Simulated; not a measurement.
Suppose GaAs takes space group Pnma (No. 62), with Ga on 4c; As on 4c. The guess for GaAs was made by a generator: species swapped into a database cell of TePb, with Ga on the Te sites and As on the Pb sites.

Computed with DFT PBE, scalar-relativistic, plane waves, PAW. Cutoff 420 eV, Γ-centred mesh, Gaussian smearing, no spin polarisation.

The zero of energy is the elements' standard structures at the same level; no fitted shifts are applied.

Problem. Which cell and coordinates does it relax to?

Solution.

Space group Pnma (No. 62). a = 7.103 Å, b = 3.739 Å, c = 6.703 Å, α = 90.00°, β = 90.00°, γ = 90.00°
```tsv
atom	site	symmetry	x	y	z
Ga	4c	.m.	0.1617	0.7500	0.6542
As	4c	.m.	0.1179	0.7500	0.2822
```

Ga has 3 As at 2.51–2.58 Å and 2 As at 2.76 Å; As is surrounded by 3 Ga at 2.51–2.58 Å and 2 Ga at 2.76 Å. Another local minimum with the same sites may exist.

Problem. And its energy and gap?

Solution. The formation energy is −0.03 eV/atom and the gap on the 6×10×6 mesh of the 8-atom cell is 0 eV (a metal).

The last run used Gaussian smearing of 0.10 eV. The k mesh leaves some 4 meV/atom of noise in the energy of each metallic cell. The reference form of As is held partly by dispersion forces, which this level lacks. Symmetry constrained the relaxation, so the result can be a saddle point. Another cell of GaAs relaxed alike, in F-43m (a cell as deposited in COD), lies 0.32 eV/atom lower, so this cell isn't the stable form at this level.

Wall times, where recorded: PBE single point (8 atoms), 25 s; PBE cell relaxation (3 runs, 2 to 8 atoms), 33 s to 11 min each. They ran on one thread of Arm Neoverse V2. Launch command: `dft run input.yaml --threads 1 --pin off --max-ram 2560MiB --backend cpu --events-out ev --progress --plain --runs-dir out`. The times give a sense of scale, and aren't a controlled comparison. The hosts were shared with other jobs. The program was a development build.
